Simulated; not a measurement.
**Choice of functional: NbIr**

```xyz
2
Lattice="2.8480 0.0000 0.0000 0.0000 2.8480 0.0000 0.0000 0.0000 3.8630" Properties=species:S:1:pos:R:3 pbc="T T T"
Nb    1.4240    1.4240    1.9315
Ir    0.0000    0.0000    0.0000
```

Atom numbers follow the list: Nb1, Ir2.

The cell comes from COD entry 2310164, which wasn't checked; take it as a given geometry.

No spin–orbit coupling, which matters for the heavy atoms here.

One fixed cell is solved with several functionals by PAW (frozen-core files), scalar-relativistically. A positive pressure means that the functional wants a larger cell.

The PAW files were made with PBE; their cores are remade for each functional.

Numerical set-up: a Γ-centred 14×14×11 k mesh, Fermi–Dirac smearing of 0.08 eV, cutoff 420 eV, no spin polarisation.

Cutoffs: PBE 420 eV, LDA 420 eV, PBEsol 420 eV, r²SCAN 500 eV.

(1) Order the settings by the pressure that they give at this fixed cell, lowest first.
A. PBEsol
B. PBE
C. LDA
D. r²SCAN

Answers

(1) C (-6.71 GPa), A (-1.85 GPa), D (3.10 GPa), B (6.78 GPa).

Run times: 4 timed runs behind this (inputs of 2 atoms) needed 9.9 to 24 s of wall time each, on one thread of Arm Neoverse V1 or Intel Xeon Platinum 8488C (Sapphire Rapids). The hosts were shared, and the program was a development build.
